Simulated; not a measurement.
Input and command of a plane-wave DFT calculation:

```yaml
crystal:
  lattice:
    - [4.2175, -2.16, 0.0]
    - [4.2175, 2.16, 0.0]
    - [-4.1422935033, 0.0, 7.3108928957]
  atoms:
    - { symbol: C, position: [0.573, 0.427, 0.75] }
    - { symbol: C, position: [0.427, 0.573, 0.25] }
    - { symbol: F, position: [0.358, 0.564, 0.606] }
    - { symbol: F, position: [0.436, 0.642, 0.894] }
    - { symbol: F, position: [0.642, 0.436, 0.394] }
    - { symbol: F, position: [0.564, 0.358, 0.106] }
    - { symbol: F, position: [0.608, 0.108, 0.714] }
    - { symbol: F, position: [0.892, 0.392, 0.786] }
    - { symbol: F, position: [0.392, 0.892, 0.286] }
    - { symbol: F, position: [0.108, 0.608, 0.214] }
basis:
  ecutwfc: 420
kpoints:
  mp_grid: { grid: [6, 6, 4] }
hamiltonian:
  xc: pbe
  dispersion: d3bj
scf:
  occupations: { method: gaussian, width: 0.1 }
output:
  forces: true
  stress: true
  eigenvalues: true
```

```bash
dft run input.yaml --threads 2 --pin off --max-ram 5120MiB --backend cpu --events-out ev --progress --plain --runs-dir out
```

Processor: Arm Neoverse V2, 2 threads, on a host shared with other jobs.

**Question.** Estimate time, memory and problem size.

**Answer.** About 5.5 s on 2 threads of Arm Neoverse V2, with other jobs on the host, peak memory 0.48 GiB. It solves 42 bands at 47 k points (the mesh reduced by the symmetry that the task leaves, which can be less than the crystal's) with about 2587 plane waves, in 7 SCF iterations.